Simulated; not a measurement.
Input and command of a calculation (plane waves; scalar-relativistic PAW potentials unless the input names others):

```yaml
crystal:
  lattice:
    - [3.477866566, 0.0, -0.0008601869]
    - [0.0, 7.5836286461, 0.0]
    - [-1.7308919975, 0.0, 6.060978934]
  atoms:
    - { symbol: Ge, position: [0.5, 0.0, 0.0] }
    - { symbol: Ge, position: [0.5, 0.5, 0.0] }
    - { symbol: Ge, position: [0.7561534435, 0.25, 0.5126492561] }
    - { symbol: Ge, position: [0.2438465565, 0.75, 0.4873507439] }
    - { symbol: Pt, position: [0.9655663979, 0.25, 0.9324040957] }
    - { symbol: Pt, position: [0.0344336021, 0.75, 0.0675959043] }
    - { symbol: Pt, position: [0.1606670283, 0.0583610302, 0.3209079092] }
    - { symbol: Pt, position: [0.8393329717, 0.9416389698, 0.6790920908] }
    - { symbol: Pt, position: [0.8393329717, 0.5583610302, 0.6790920908] }
    - { symbol: Pt, position: [0.1606670283, 0.4416389698, 0.3209079092] }
basis:
  ecutwfc: 420
kpoints:
  mp_grid: { grid: [10, 6, 6] }
hamiltonian:
  xc: pbesol
scf:
  occupations: { method: fixed }
  max_iter: 100
output:
  forces: true
  eigenvalues: true
  stress: true
```

```bash
dft run input.yaml --threads 4 --pin off --max-ram 12288MiB --backend cpu --events-out ev --progress --plain --runs-dir out
```

Abridged log:
```
Basis set: ecut = 420 eV, 3149 PW (Γ), exchange–correlation on 48×108×90 points (8 copies of the dense FFT grid, shifted against one another)
Bands: 99, of which v1, the nominal top of the filled ones, is band 82 counted from 1 (81 counted from 0)
Symmetry: 4 space group operations
k-points: 128 of 360
SCF iter   1: F=—  HF=-91321.050888 eV  |F-HF|=—  |Δ(HF+E_count)|=         —  Δρ=8.27e-3  dr2=1.05e-1  ethr=1.77e-3  ⟨swp⟩=4.7  Hψ=36843  notcnv=0  defer=1863
SCF iter   2: F=—  HF=-91321.028483 eV  |F-HF|=—  |Δ(HF+E_count)|=   2.24e-2  Δρ=2.99e-3  dr2=7.65e-3  ethr=6.38e-5  ⟨swp⟩=2.0  Hψ=19551  notcnv=0  defer=1918
SCF iter   3: F=—  HF=-91321.027713 eV  |F-HF|=—  |Δ(HF+E_count)|=   7.71e-4  Δρ=1.42e-3  dr2=1.84e-3  ethr=4.67e-6  ⟨swp⟩=2.5  Hψ=15417  notcnv=0  defer=1920
SCF iter   4: F=—  HF=-91321.027739 eV  |F-HF|=—  |Δ(HF+E_count)|=   2.59e-5  Δρ=6.93e-4  dr2=1.35e-3  ethr=1.12e-6  ⟨swp⟩=2.0  Hψ=19299  notcnv=0  defer=1914
SCF iter   5: F=—  HF=-91321.027560 eV  |F-HF|=—  |Δ(HF+E_count)|=   1.79e-4  Δρ=1.43e-4  dr2=2.39e-5  ethr=8.21e-7  ⟨swp⟩=2.0  Hψ=14456  notcnv=0  defer=1331
SCF iter   6: F=—  HF=-91321.027567 eV  |F-HF|=—  |Δ(HF+E_count)|=   6.92e-6  Δρ=4.38e-5  dr2=3.40e-6  ethr=1.46e-8  ⟨swp⟩=2.0  Hψ=18766  notcnv=0  defer=1329
SCF iter   7: F=—  HF=-91321.027565 eV  |F-HF|=—  |Δ(HF+E_count)|=   1.33e-6  Δρ=1.36e-5  dr2=2.93e-7  ethr=2.07e-9  ⟨swp⟩=2.0  Hψ=18765  notcnv=0  defer=1329
SCF iter   8: F=-91321.027565 eV  HF=-91321.027565 eV  |F-HF|=1.37e-9  |Δ(HF+E_count)|=   5.06e-8  Δρ=5.86e-6  dr2=5.05e-8  ethr=6.10e-11  ⟨swp⟩=10.3  Hψ=55415  notcnv=0
SCF 1 converged in 8 iterations: F = -91321.027565 eV  dr2 = 5.05e-8
SCF converged after 8 iterations
Free energy (F): -91321.027565 eV
Harris-Foulkes:  -91321.027565 eV  (|F-HF|=1.37e-9)
Internal energy: -91321.027565 eV  (E = F + TS)
E sigma→0 (E₀):  -91321.027565 eV
Fermi energy:    19.182725 eV
--- Forces (eV/Å), atoms counted from 1 ---
  atom   1  Ge     0.00000000     0.00000000     0.00000000
  atom   2  Ge     0.00000000     0.00000000     0.00000000
  atom   3  Ge     0.00706807     0.00000000     0.10570539
  atom   4  Ge    -0.00706807     0.00000000    -0.10570539
  atom   5  Pt     0.00775209     0.00000000    -0.39218606
  atom   6  Pt    -0.00775209     0.00000000     0.39218606
  atom   7  Pt    -0.00356418    -0.14366758    -0.06452395
  atom   8  Pt     0.00356418     0.14366758     0.06452395
  atom   9  Pt     0.00356418    -0.14366758     0.06452395
  atom  10  Pt    -0.00356418     0.14366758    -0.06452395
--- Stress (GPa, compression-positive) ---
        0.045596       0.000000      -0.063516
        0.000000       0.759318       0.000000
       -0.063516       0.000000       0.537650
  P = ⅓ Tr σ = 0.4475 GPa (4.475 kbar)
```

Question: What is wrong with this input?

Answer: The fault is fixed occupations on a metal: they fill the same number of bands at every k-point, while the true filling differs from point to point (scf.occupations: {"method": "gaussian", "width": 0.1} → {"method": "fixed"}, the first being the value of the sound run). Setting it back cures it. The run converged all the same, with an energy at zero smearing 37.23 meV/atom above the reference's, pressure 0.45 GPa, largest force 0.392 eV/Å, no gap on the mesh, so convergence alone doesn't show that an input is right. A reference run on usual settings, whose relaxation ended at this geometry, converged, and the end of its own relaxation has pressure 0.00 GPa, largest force 0.004 eV/Å, no gap on the mesh.

It took 80 s on 4 threads of Intel(R) Xeon(R) Processor @ 2.50GHz (Skylake/Cascade Lake), with other jobs on the host, peak memory 1.6 GiB.